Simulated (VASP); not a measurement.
Crystal: ZrSiS.

```
Zr Si S
1.0
     3.54400    0.00000    0.00000
     0.00000    3.54400    0.00000
     0.00000    0.00000    8.05500
Zr Si S
2 2 2
Direct
  0.00000 0.50000 0.27250
  0.50000 0.00000 0.72750
  0.00000 0.00000 0.00000
  0.50000 0.50000 0.00000
  0.00000 0.50000 0.62200
  0.50000 0.00000 0.37800
```

```yaml
Program: VASP 6.6.1
Task: relaxation of cell and atoms
Functional: LDA
Potentials_or_basis: VASP PAW LDA potentials, release 64 (Zr_sv, Si, S)
Cutoff: 600 eV
k_mesh: 10 × 10 × 6
Occupations: methfessel-paxton, width 0.1 eV
Spin: no spin polarisation
```

At the start: pressure -4.9 GPa; volume 16.86 Å³/atom.

Where does the relaxation end?

Over 10 steps the energy falls by 9.8 meV/atom and the volume is 16.27 Å³/atom (-3.5 %); space group P4/nmm (No. 129, to 0.05 Å).

Step by step:
```tsv
step	energy change (eV)	largest force (eV/Å)	pressure (GPa)	volume (Å³)
1	0.0000	0.2162	-4.89	101.17
2	0.0215	0.1731	6.70	93.82
3	-0.0565	0.1352	0.02	97.70
4	-0.0565	0.1357	0.11	97.63
5	-0.0581	0.0724	0.09	97.65
6	-0.0586	0.0467	0.05	97.66
7	-0.0587	0.0049	-0.09	97.75
8	-0.0587	0.0105	-0.07	97.73
9	-0.0587	0.0120	-0.07	97.72
10	-0.0587	0.0052	0.07	97.64
```

Final structure:
```
Zr Si S
1.0
     3.49735    0.00000    0.00000
     0.00000    3.49735    0.00000
     0.00000    0.00000    7.98253
Zr Si S
2 2 2
Direct
  0.00000 0.50000 0.27146
  0.50000 0.00000 0.72854
  0.00000 0.00000 0.00000
  0.50000 0.50000 0.00000
  0.00000 0.50000 0.62002
  0.50000 0.00000 0.37998
```

Time and hardware: the LDA cell relaxation behind this (6 atoms in its input) took 8.5 min of wall time on 2 MPI ranks of AMD EPYC 7R13 (Zen 3). Command: `mpirun -np 2 vasp_std > vasp.out`. The host was shared with other jobs, which can slow a run.
